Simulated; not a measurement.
**One run on KTiS₂ (R-3m): collinear moments without spin–orbit coupling**

Level of theory: DFT, PBE, PAW with the program's default frozen-core files, scalar-relativistic.

Command: `dft run input.yaml --threads 2 --pin off --max-ram 6144MiB --backend cpu --events-out ev --progress --plain --runs-dir out`

```yaml
crystal:
  lattice:
    - [1.8312779503, 1.0572888176, 7.2968701469]
    - [-1.8312779503, 1.0572888176, 7.2968701469]
    - [0.0, -2.1145776351, 7.2968701469]
  atoms:
    - { symbol: K, position: [0.5, 0.5, 0.5] }
    - { symbol: Ti, position: [0.0, 0.0, 0.0], spin: 1.0 }
    - { symbol: S, position: [0.729474, 0.729474, 0.729474] }
    - { symbol: S, position: [0.270526, 0.270526, 0.270526] }
magnetization:
  spin_polarized: true
kpoints:
  mp_grid: { grid: [8, 8, 8] }
scf:
  occupations: { method: fermi_dirac, width: 0.025 }
  lower_state_search: "off"
hamiltonian:
  xc: pbe
  pseudopotentials: { kind: paw }
output:
  forces: true
  stress: true
  eigenvalues: true
```

The program prints:

```
basis.fft_grid_basis auto: the FFT boxes are laid along the combinations [[1, 0, -1], [0, 1, -1], [0, 0, 1]] of the cell's own vectors, 3.663, 3.663 and 7.597 Å long. The dense box has 25×25×54 points. Along the cell's own vectors, as sized, it would have 54×54×54, 4.67 times as many. Of the 12 symmetry operations that the crystal satisfies within crystal.symmetry.tolerance (time reversal apart; o …
Engine: dft
Pseudopotentials: kind: paw
Pseudopotential: K, paw, valence charge 9, recommended cutoff 420 eV (normal), K.paw
Pseudopotential: Ti, paw, valence charge 12, recommended cutoff 420 eV (normal), Ti.paw
Pseudopotential: S, paw, valence charge 6, recommended cutoff 420 eV (normal), S.paw
Functional definition: PBE
  parameter kappa = 0.804
  parameter beta = 0.06672455060314922
  exchange = pbe_x(kappa = kappa, mu = beta*pi^2/3)
  correlation = pbe_c(beta = beta)
Crystal: 4 atoms, lattice volume = 84.769 Å³
Basis set: ecut = 420 eV, 1669 PW (Γ), FFT grids on a1−a3, a2−a3, a3, exchange–correlation on 50×50×108 points (8 copies of the dense FFT grid, shifted against one another)
Bands: 21, of which v1, the nominal top of the filled ones, is band 17 counted from 1 (16 counted from 0)
Symmetry: 12 space group operations
Space group: R-3m (ITA 166), of the structure as read, at distance tolerance 4.4e-5 Å
Magnetic group: BNS 166.97 (UNI 1327), of the structure as read, at distance tolerance 4.4e-5 Å
k-points: 65 of 512
Non-local potential: K, projectors of the file, l = 0: 3, l = 1: 2, l = 2: 2
Non-local potential: Ti, projectors of the file, l = 0: 3, l = 1: 2, l = 2: 3, l = 3: 1
Non-local potential: S, projectors of the file, l = 0: 2, l = 1: 2, l = 2: 2
PAW form: soft (Blöchl's): semilocal exchange-correlation on the pseudo side does not see the compensation charge
PAW one-centre angular grid: K, 110 points (default); XC on 64 Gauss nodes
PAW one-centre angular grid: Ti, 590 points (default); XC on 64 Gauss nodes
PAW one-centre angular grid: S, 110 points (default); XC on 64 Gauss nodes
Initial density: superposition of atomic densities (chi_scale 0.1, normalization cell, long waves kept (reshape's long-wave potential 0.24 eV rms))
Starting moments: Σ|m| = 1 μB on 1 of 4 sites
Initial wavefunctions: pseudopotential atomic-orbital guess
Functional: x = pbe(κ = 0.804, μ = 0.2195149727645171), c = pbe(β = 0.06672455060314922)
SCF iter   1: F=—  HF=-5848.422623 eV  |F-HF|=—  |Δ(HF+E_count)|=         —  Δρ=4.56e-2 (↑4.56e-2 ↓2.00e-2)  dr2=1.03e1  dr2_m=3.42e-1  M=0.399 μB ∫|m|=0.473 μB  β_m=0.30  ethr=3.10e-3  ⟨swp⟩=6.9  Hψ=14999  notcnv=0
preconditioner: auto → Kerker (q_TF=auto, 2.331 Å⁻¹)  [metal: Δε(μ)=0.006 eV  Ē_g=10.705 eV  σ=0.025 eV  W_gap=0.06  n_scr=22 (ndim 8)  ℏωp=19.3 eV  f_vac=0.000  D(μ)=1.94/eV (n_scr^D=10)]
[...]
iter 15 did not close the SCF: its close was put off for a magnetic moment that had not settled (scf_convergence_deferred on its scf_iter line)
SCF iter  15: F=-5847.003441 eV  HF=-5847.003441 eV  |F-HF|=1.33e-8  |Δ(HF+E_count)|=   1.25e-7  Δρ=2.68e-6 (↑2.68e-6 ↓1.72e-6)  dr2=2.49e-8  dr2_m=1.86e-9  M=0.920 μB ∫|m|=1.030 μB  β_m=0.99  ethr=3.03e-10  ⟨swp⟩=5.2  Hψ=11643  notcnv=0
SCF iter  16: F=-5847.003441 eV  HF=-5847.003441 eV  |F-HF|=1.67e-9  |Δ(HF+E_count)|=   3.41e-9  Δρ=1.35e-6 (↑1.35e-6 ↓5.01e-7)  dr2=2.96e-9  dr2_m=4.83e-10  M=0.920 μB ∫|m|=1.030 μB  ethr=7.55e-11  ⟨swp⟩=2.0  Hψ=8227  notcnv=0
SCF 1 converged in 16 iterations: F = -5847.003441 eV  dr2 = 2.96e-9
  greatest PAW one-centre occupation: 0.999 electrons in one spin orbital (limit 2), on the Ti atom at site 1 (counted from 0), in its partial waves of l = 0
SCF converged after 16 iterations
Magnetization: 0.9199 μB (16.9600 up, 16.0400 down)
Absolute magnetization: 1.0299 μB (∫|ρ↑−ρ↓|, with the PAW one-centre terms)
Spin contamination: 0.0095 ħ² per cell (⟨S²⟩ above its minimum at these occupations)
Per-site moments (μB) at R_I (Å): [(0.0033545489772557283, 1.2807737625761582), (0.6955779360407763, 1.0404296302759029), (-0.0137524367443338, 1.0404296302759029), (-0.013752436744333671, 1.0404296302759033)]
Free energy (F): -5847.003441 eV
Harris-Foulkes:  -5847.003441 eV  (|F-HF|=1.67e-9)
Internal energy: -5846.997724 eV  (E = F + TS)
E sigma→0 (E₀):  -5847.000582 eV
Entropy (-TS):   -0.005717 eV (-1.429 meV/atom)
Fermi energy:    8.460580 eV
--- Per-component energies (eV) ---
  E_band       = -288.627551
  E_kinetic    = 741.230070
  E_local      = -1978.396625  (includes V_loc(G=0)·N_el)
  E_nonlocal   = 77.092739
  E_hartree    = 772.168220
  E_xc         = -428.723342
  E_vxc        = -464.212266  (∫ρ·V_xc dr)
  E_paw        = -3029.590952  (= ΣΔE_a)
  E_vpaw       = -208.676919  (= ΣTr[D̂ρ^β])
  E_aug_tail   = 0.000120  (compensation charges beyond the density's cutoff)
  E_ewald      = -2000.777953
  E_smearing   = -0.005717  (= −TS)
  E_closure    = -0.000000  (closes the sum)
  Σ components = -5847.003441   (vs F -5847.003441, Δ=0.00e0)
--- Forces (eV/Å), atoms counted from 1 ---
  atom   1  K      0.00000000     0.00000000     0.00000000
  atom   2  Ti     0.00000000     0.00000000     0.00000000
  atom   3  S      0.00000000    -0.00000000    -0.02161033
  atom   4  S     -0.00000000     0.00000000     0.02161033
  max |Σ_I F_I| component: 1.16e-18 eV/Å
--- Stress (GPa, compression-positive) ---
       -0.286508       0.000000       0.000000
        0.000000      -0.286508       0.000000
        0.000000       0.000000      -0.212263
  P = ⅓ Tr σ = -0.2618 GPa (-2.618 kbar)
--- Band table (eV; the first three rows and the last of 130) ---
  k-point 0 ↑: bands = ["-49.8021", "-26.0405", "-26.0405", "-26.0065", "-22.7018", "-6.4680", "-6.0169", "-6.0169", "-5.5690", "-4.0870", "2.9282", "4.8207", "4.8207", "6.3067", "6.9984", "6.9984", "8.1101", "8.1101", "8.4871", "10.6052", "10.6328"]
  k-point 1 ↑: bands = ["-49.8015", "-26.0493", "-26.0425", "-26.0049", "-22.6922", "-6.4234", "-6.1428", "-6.0350", "-5.3863", "-4.1073", "3.1221", "4.4928", "4.8688", "6.0422", "6.4011", "6.6010", "8.1836", "8.4608", "8.7116", "10.2863", "10.5774"]
  k-point 2 ↑: bands = ["-49.7999", "-26.0707", "-26.0475", "-26.0009", "-22.6691", "-6.3781", "-6.3005", "-6.0784", "-4.9992", "-4.1464", "3.5390", "3.9569", "4.6852", "4.9701", "6.0571", "6.2034", "8.0499", "8.8122", "9.0739", "10.1020", "10.5868"]
  k-point 64 ↓: bands = ["-49.0597", "-25.3477", "-25.3477", "-25.1589", "-22.6998", "-6.6146", "-6.0136", "-6.0136", "-5.0224", "-4.5191", "3.5557", "4.9767", "4.9767", "5.3937", "6.8967", "6.8967", "8.9727", "8.9727", "9.5730", "11.0637", "11.0873"]
```

Site moments (μB): K1 0.00, Ti2 0.70, S3 -0.01, S4 -0.01. Cell moment 0.92 μB.

The magnetic group in the log treats spin as a scalar label, without spin–orbit coupling.

The runs typed with the search for lower states off end where their start leads. None of this fixes the real material's magnetic order: only patterns that fit the cell were computed, at zero temperature, with a functional that can overstate moments.

It took 6.5 s on 2 threads of Intel(R) Xeon(R) 6975P-C (Granite Rapids) (shared host), peak memory 0.51 GiB.
